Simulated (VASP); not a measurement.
EuNbO3:

```
Eu Nb O
1.0
     4.02753    0.00000    0.00000
     0.00000    4.02753    0.00000
     0.00000    0.00000    4.02753
Eu Nb O
1 1 3
Cartesian
  2.0138 2.0138 2.0138
  0.0000 0.0000 0.0000
  0.0000 0.0000 2.0138
  0.0000 2.0138 0.0000
  2.0138 0.0000 0.0000
```

```yaml
Program: VASP 6.6.1
Task: single point
Functional: PBE
Potentials_or_basis: VASP PAW PBE potentials, release 64 (Eu, Nb_sv, O)
Cutoff: 520 eV
k_mesh: 7 × 7 × 7
Occupations: fermi-dirac, width 0.05 eV
Spin: collinear spin, ferromagnetic start
Starting_moments: "[7.0, 0.0, 0.0, 0.0, 0.0] μB"
```

On this cell: pressure 3.2 GPa; largest force zero by symmetry; net moment 6.90 μB per cell; site moments Eu +6.62; Nb -0.01; O -0.01 μB; band gap on the k mesh none (metal or under the smearing width).

The same run follows on a disturbed copy (atoms moved at random, drawn with an rms of 0.05 Å):

```xyz
5
Lattice="4.0275 0.0000 0.0000 0.0000 4.0275 0.0000 0.0000 0.0000 4.0275" Properties=species:S:1:pos:R:3 pbc="T T T"
Eu    2.0219    2.0057    2.0236
Nb    0.0247    0.0011   -0.0077
O     0.0418    0.0185    2.0024
O     0.0125    2.0262    0.0655
O     2.0465    0.0126   -0.0060
```

Q: What does the disturbed cell give?

A: The energy (extrapolated to zero smearing) moves by +3.7 meV/atom; pressure 3.2 GPa; largest force 0.424 eV/Å; net moment 6.90 μB per cell; site moments Eu +6.62; Nb -0.01; O -0.01 μB; band gap on the k mesh none (metal or under the smearing width).

Forces in eV/Å, atoms in the order of the input:
```
Eu   0.012 -0.012 -0.074
Nb   0.095  0.235  0.239
O   -0.041 -0.052  0.303
O    0.087 -0.144 -0.389
O   -0.154 -0.026 -0.078
```

Stress tensor (GPa, compression positive):
```
 3.20  0.02  0.02
 0.02  3.23 -0.05
 0.02 -0.05  3.16
```

Caveats: spin-orbit coupling is left out, which moves the levels of the heavy elements; the cell was measured hot, at 500 K; a cell with one magnetic atom can't hold antiferromagnetic order, which such compounds often take; without U or exact exchange the f levels are misplaced, which can close gaps and shift moments and volumes.

Cost: of two timed runs behind this (PBE single point; inputs of 5 atoms), the shorter took 1.8 min of wall time and the longer 14 min, on one MPI rank of Intel Xeon Platinum 8488C (Sapphire Rapids). Launch command: `mpirun -np 1 vasp_std > vasp.out`. The hosts were shared with other jobs, which can slow a run.
